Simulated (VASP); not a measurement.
## Te3As2 (Kalgoorlieite): band structure with PBE

Crystal: Te3As2 (Kalgoorlieite).

```
CELL_PARAMETERS angstrom
7.17865 -2.00995 0.00000
7.17865 2.00995 0.00000
-0.88117 0.00000 9.85970
ATOMIC_POSITIONS crystal
Te 0.62560 0.62560 0.96450
Te 0.37440 0.37440 0.03550
Te 0.22230 0.22230 0.66100
Te 0.77770 0.77770 0.33900
Te 0.97110 0.97110 0.71320
Te 0.02890 0.02890 0.28680
As 0.38670 0.38670 0.55940
As 0.61330 0.61330 0.44060
As 0.79740 0.79740 0.85920
As 0.20260 0.20260 0.14080
```

| Item | Value |
| --- | --- |
| Program | VASP 6.6.1 |
| Task | band structure |
| Functional | PBE |
| Potentials or basis | VASP PAW PBE potentials, release 64 (Te, As) |
| Cutoff | 600 eV |
| k mesh | 5 × 5 × 3 |
| Occupations | fermi-dirac, width 0.05 eV |
| Spin | no spin polarisation |
| Further INCAR settings | ALGO = Normal; EDIFF = 1e-07; NBANDS = 39 |

```
Pressure                : 2.1 GPa
Largest force           : 0.263 eV/Å
Band gap on the k mesh  : 0.46 eV, indirect (least direct gap 0.46 eV)
Band gap along the path : 0.41 eV, indirect (least direct gap 0.50 eV)
```

Forces on the atoms (eV/Å):
```
Te  -0.112  0.000 -0.068
Te   0.112  0.000  0.068
Te  -0.234  0.000  0.027
Te   0.234  0.000 -0.027
Te   0.046  0.000  0.158
Te  -0.046  0.000 -0.158
As   0.048  0.000 -0.259
As  -0.048  0.000  0.259
As   0.040  0.000 -0.113
As  -0.040  0.000  0.113
```

Stress tensor (GPa, compression positive):
```
 2.15  0.00 -0.22
 0.00  2.12  0.00
-0.22  0.00  1.96
```

Levels at the corners of the path, in eV from the valence-band top:
```
point  band 24  band 25  band 26  band 27  band 28  band 29  band 30  band 31  band 32  band 33
    Γ    -0.73    -0.67    -0.61    -0.44    -0.43     1.09     1.34     1.61     1.83     1.83
    Y    -1.04    -0.90    -0.90    -0.69    -0.55     0.45     0.73     1.64     1.67     2.08
    Y    -1.04    -0.90    -0.90    -0.69    -0.55     0.45     0.73     1.64     1.67     2.08
    F    -0.91    -0.80    -0.34    -0.26    -0.01     0.50     1.04     1.14     1.38     1.70
    F    -0.91    -0.80    -0.34    -0.26    -0.01     0.50     1.04     1.14     1.38     1.70
    L    -1.11    -0.63    -0.33    -0.27    -0.14     0.41     0.49     0.92     1.50     1.80
    L    -1.11    -0.63    -0.33    -0.27    -0.14     0.41     0.49     0.92     1.50     1.80
    I    -1.72    -1.19    -0.99    -0.66    -0.64     1.02     1.03     1.40     1.69     1.71
   I1    -1.72    -1.19    -0.99    -0.66    -0.64     1.02     1.03     1.40     1.69     1.71
    Z    -0.72    -0.51    -0.33    -0.23    -0.21     0.75     0.83     1.17     1.36     1.58
    Z    -0.72    -0.51    -0.33    -0.23    -0.21     0.75     0.83     1.17     1.36     1.58
   F1    -0.91    -0.80    -0.34    -0.26    -0.01     0.50     1.04     1.14     1.38     1.70
    Y    -1.04    -0.90    -0.90    -0.69    -0.55     0.45     0.73     1.64     1.67     2.08
   X1    -2.04    -1.50    -1.27    -1.24    -0.43     0.87     1.87     2.07     2.25     2.53
    X    -2.04    -1.50    -1.27    -1.24    -0.43     0.87     1.87     2.07     2.25     2.53
    Γ    -0.73    -0.67    -0.61    -0.44    -0.43     1.09     1.34     1.61     1.83     1.83
    Γ    -0.73    -0.67    -0.61    -0.44    -0.43     1.09     1.34     1.61     1.83     1.83
    N    -1.24    -1.22    -0.85    -0.83    -0.38     0.87     0.92     1.41     1.78     1.87
    M    -1.78    -1.23    -1.17    -0.81    -0.78     1.01     1.49     1.51     2.05     2.45
    Γ    -0.73    -0.67    -0.61    -0.44    -0.43     1.09     1.34     1.61     1.83     1.83
```

Run time: 22 min on 1 thread of Intel(R) Xeon(R) 6975P-C (Granite Rapids) (shared host), peak memory 0.75 GiB.

Caveat: spin-orbit coupling is left out, which moves the levels of the heavy elements.
